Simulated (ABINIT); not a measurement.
A run of ABINIT 10.8.3 (patched build):

The input run.abi:

```
# Datasets
ndtset 2

# Pseudopotentials
pp_dirpath "./"
pseudos "44_Ru_16_2.3_2.5_pbe_n_v1.0.psp8, 22_Ti_12_2.0_2.8_pbe_n_v1.0.psp8"

# Structure
acell 3*1.0 Angstrom
rprim
     3.0844801100     0.0000000000     0.0000000000
     0.0000000000     3.0844801100     0.0000000000
     0.0000000000     0.0000000000     3.0844801100
ntypat 2
znucl 44 22
natom 2
typat 1 2
chkprim 0
chksymtnons 0
tolsym 1.0e-6
xred
            0.0            0.0            0.0
            1/2            1/2            1/2

# Plane-wave basis
ecut 30.0
ecutsm 0.5

# k points
ngkpt 12 12 12
nshiftk 1
shiftk 0.0 0.0 0.0

# Exchange and correlation
ixc 11

# Bands and occupations
nband 22
occopt 3
tsmear 0.00734986

# SCF cycle
nstep 80

# Output
prteig 0
prtebands 0
prtwf 0
prtden 0
prtpot 0

# Dataset 1: ground state
kptopt1 1
tolvrs1 1.0e-15
prtwf1 1
tolwfr1 1.0e-14
nbdbuf1 4
nline1 6

# Dataset 2: response at q = 0 to atomic displacements
rfphon2 1
rfatpol2 1 2
rfdir2 1 1 1
getwfk2 1
kptopt2 2
nqpt2 1
qpt2 0.0 0.0 0.0
tolvrs2 1.0e-8
```

File mrgddb.in:

```
merged_DDB
TiRu
2
runo_DS1_DDB
runo_DS2_DDB
```

The input anaddb.abi:

```
ddb_filepath "merged_DDB"
output_file "anaddb.abo"
outdata_prefix "ana"
asr 1
chneut 0
dipdip 0
dieflag 0
enunit 0
eivec 1
nph1l 1
qph1l 0.0 0.0 0.0 1.0
```

Potentials or basis: SPMS NC PBE v1.0.

The run is started by

```bash
$ abinit run.abi > log 2>&1
$ mrgddb < mrgddb.in > mrgddb.log 2>&1
$ anaddb anaddb.abi > anaddb.log 2>&1
```

Hardware: 1 thread of Arm Neoverse V1, with other jobs on the host.

Task: Estimate the wall time of this run.

Result: It took 7.8 min on 1 thread of Arm Neoverse V1 (shared host), peak memory 0.53 GiB. Counts: scf iterations 31, mpi ranks 1, k points 84, bands 22, plane waves 1572.
